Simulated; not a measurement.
InBi:

```
Bi In
1.0
     4.95890    0.00000    0.00000
     0.00000    4.95890    0.00000
     0.00000    0.00000    4.83960
Bi In
2 2
Cartesian
  2.4794 0.0000 2.9434
  0.0000 2.4794 1.8962
  2.4794 2.4794 0.0000
  0.0000 0.0000 0.0000
```

Base run:

* Program: an electronic-structure code
* Functional: PBEsol
* Potentials or basis: built-in PAW
* Cutoff: 420 eV
* Density cutoff: 1680 eV
* k mesh: 6 × 6 × 6
* Occupations: fermi-dirac, width 0.05 eV
* Spin: spin-orbit coupling, no magnetisation

Its results: band gap on the k mesh none (metal or under the smearing width); pressure 0.0 GPa; largest force 0.006 eV/Å.

After a change of settings the same cell gave: band gap on the k mesh none (metal or under the smearing width); pressure 1.6 GPa; largest force 0.270 eV/Å. Which change was it?
A. functional from PBEsol to LDA; k mesh from 6 × 6 × 6 to 5 × 5 × 5
B. functional from PBEsol to LDA
C. spin from spin-orbit coupling, no magnetisation to no spin polarisation; potential files from those of the base run to others of the same set
D. functional from PBEsol to r2SCAN; cutoff from 420 eV to 500 eV; density cutoff from 1680 eV to 2000 eV

D.

Caveats: the PAW data sets come from PBE, with cores solved anew for the run's functional, which leaves a small shift of forces and pressure.

Not every run made on this cell is shown here.

Time and hardware: 8 timed runs behind this (inputs of 4 atoms) took 3.3 s to 5.5 min of wall time each (median 27 s), on 2 threads of various AMD EPYC, Arm Neoverse and Intel Xeon processors. For example: LDA band structure, 3.3 s; r2SCAN band structure with spin-orbit coupling, 5.5 min. Each time covers all that its run computed. The hosts were shared with other jobs. The program was a development build.
